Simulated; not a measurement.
Runs of the program on NaFeO2. It takes space group R-3m (No. 166, trigonal). Conventional cell: a = 3.018 Å, b = 3.018 Å, c = 16.011 Å, α = 90.00°, β = 90.00°, γ = 120.00°. Fe (site symmetry -3m) has 6 O at 2.06 Å as nearest neighbours. Na (site symmetry -3m) has 6 O at 2.35 Å as nearest neighbours. Around O (site symmetry 3m) lie 3 Fe at 2.06 Å and 3 Na at 2.35 Å. The cell is a database's computed one.

| task | level | U | cell | target pressure (GPa) | hubbard projectors | double counting | gap on the mesh (eV) | pressure (GPa) | moment (μB) | largest force (eV/Å) |
| --- | --- | --- | --- | --- | --- | --- | --- | --- | --- | --- |
| relaxation of cell and atoms | LDA | - | relaxed to 30 GPa | 30 | - | - | none | 30.0 | (b) | - |
| density of states | PBE+U | Fe d U = 2 eV | as given | - | ortho-atomic (the default) | fll (the default) | (a) | 6.5 | 5.00 | 0.20 |
| density of states | PBE+U | Fe d U = 4 eV | as given | - | ortho-atomic (the default) | fll (the default) | 1.41 | 7.1 | 5.00 | 0.20 |
| density of states | PBE | - | as given | - | - | - | none | 5.0 | 4.81 | 0.15 |
| density of states | PBE+U | Fe d U = 3 eV | as given | - | ortho-atomic (the default) | fll (the default) | 1.04 | 6.8 | 5.00 | 0.20 |

Alike in all rows: potentials or basis built-in PAW; spin collinear, ferromagnetic start; k mesh 7 × 7 × 7; cutoff (eV) 420; smearing fermi-dirac 0.05 eV.

**Question.** Fill in the values left out.

**Answer.** (a) 0.66; (b) 1.00.

Caveats: a cell with one magnetic atom can't hold antiferromagnetic order, which such compounds often take; the density of states is complete only up to the lowest level of the last band computed (some runs); the magnetic or orbital state may not be the lowest (some runs); odd divisions of the mesh miss points on the zone boundary, where band edges often lie, so the gap on the mesh can be too wide (some runs); semilocal functionals often make such compounds metallic where correlation or magnetic order opens a gap, which also shifts bond lengths (some runs); the plane-wave basis is chosen anew once the cell has moved, so the energies of steps on either side of that aren't comparable (some runs).

A k mesh can miss the band edges.

A gap of «none» marks a metal or a gap under the smearing width.

Cost: 5 timed runs behind this (inputs of 4 atoms) needed 3 to 29 s of wall time each (median 4.1 s), on 2 threads of AMD EPYC 9R45 (Zen 5) or Arm Neoverse V2. Among them: LDA cell relaxation, 29 s. Launch command: `dft run input.yaml --threads 2 --pin off --max-ram 5632MiB --backend cpu --events-out ev --progress --plain --runs-dir out`. The hosts were shared with other jobs. The program was a development build.
